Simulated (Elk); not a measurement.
## Bonding profile in PrBi

```yaml
crystal:
  lattice:
    - [4.01042, 0.00000, 0.00000]
    - [0.00000, 4.01042, 0.00000]
    - [0.00000, 0.00000, 4.01042]
  atoms:
    - { symbol: Pr, position: [0.50000, 0.50000, 0.50000] }
    - { symbol: Bi, position: [0.00000, 0.00000, 0.00000] }
```

Atom numbers follow the list: Pr1, Bi2.

Structure from Materials Project entry mp-1011031 (possibly hypothetical), not relaxed further.

Semilocal functionals without a Hubbard term describe localised f shells poorly; where the shell is localised, the real material differs.

Runs of this kind can end on a higher state of the open shell or of the magnetic order, so this needn't be the ground state of the method.

No spin–orbit coupling, which matters for the heavy atoms here.

All numbers below come from Elk 11.2.3 with local patches, DFT, PBE, all-electron APW+lo, Dirac cores, scalar-relativistic bands.

Sampling and basis: a Γ-centred 8×8×8 k mesh, Fermi–Dirac smearing of 0.0816 eV, R·Kmax = 8 on the mean sphere radius, lmax = 10, spin-polarised from start moments Pr1 up, ending with a cell moment of 2.40 μB; no run of a second program bears this one out, and levels, gaps and moments can depend on Elk's basis and start.

The line runs from the nucleus of Pr1 to its nearest neighbour, Bi2 or a periodic image of it, 3.473 Å away.

Sphere radii: Pr 2.80, Bi 2.80 bohr.

The ELF can kink where the line crosses a sphere's surface.

What are the place and value of the density minimum between the two nuclei?

0.14 e/Å³, about 1.65 Å from Pr1, where the ELF is 0.20.

The profile (rows next to the minimum left out):

| x (Å) | density (e/Å³) | ELF | spin density (μB/Å³) |
| --- | --- | --- | --- |
| 0.118 | 953 | 0.74 | 4.35 |
| 0.294 | 69.6 | 0.75 | 5.98 |
| 0.471 | 14.3 | 0.56 | 2.26 |
| 0.648 | 4 | 0.46 | 0.775 |
| 0.824 | 1.89 | 0.78 | 0.282 |
| 1.001 | 0.885 | 0.77 | 0.109 |
| 1.177 | 0.41 | 0.51 | 0.0449 |
| 2.237 | 0.344 | 0.45 | -0.00739 |
| 2.414 | 0.602 | 0.37 | -0.00966 |
| 2.590 | 1.29 | 0.36 | -0.00895 |
| 2.767 | 3.6 | 0.50 | -0.00285 |
| 2.943 | 11.7 | 0.66 | -0.000645 |
| 3.120 | 38.7 | 0.33 | -0.0182 |
| 3.297 | 481 | 0.66 | -0.0302 |

Cost: the Elk run behind this (2 atoms in its input) took 3.6 min (wall time) on one thread (processor not recorded).
